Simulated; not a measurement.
Set up this calculation, as the native input.

- Task: single point
- Functional: PBE
- Potentials or basis: all-electron LAPW, scalar-relativistic
- Cutoff: 288 eV (chosen from the basis error)
- Basis error allowed: 0.001 eV/atom
- k mesh: 10 × 10 × 10
- Occupations: gaussian, width 0.028 eV
- Spin: no spin polarisation

NbC (Niobocarbide):

```
Nb C
1.0
     0.00000    2.23455    2.23455
     2.23455    0.00000    2.23455
     2.23455    2.23455    0.00000
Nb C
1 1
Cartesian
  0.0000 0.0000 0.0000
  2.2346 2.2346 2.2346
```

The input as run:

input.yaml

```yaml
crystal:
  lattice:
    - [0.0, 2.23455, 2.23455]
    - [2.23455, 0.0, 2.23455]
    - [2.23455, 2.23455, 0.0]
  atoms:
    - { symbol: Nb, position: [0.0, 0.0, 0.0] }
    - { symbol: C, position: [0.5, 0.5, 0.5] }
kpoints:
  mp_grid: { grid: [10, 10, 10] }
scf:
  occupations: { method: gaussian, width: 0.028 }
hamiltonian:
  xc: pbe
  pseudopotentials: { kind: all_electron, lapw: { basis_error: 0.001 } }
output:
  forces: true
  stress: true
  eigenvalues: true
```

Potentials or basis: all-electron LAPW, scalar-relativistic.

Command:

```console
$ dft run input.yaml --threads 1 --pin off --max-ram 3072MiB --backend cpu --events-out ev --progress --plain --runs-dir out
```

Results of the run:

```yaml
Pressure: 3.1 GPa
Band_gap_on_the_k_mesh: none (metal or under the smearing width)
```

Run time: 6.9 s on 1 thread of Arm Neoverse V2, on a shared host, peak memory 0.28 GiB.
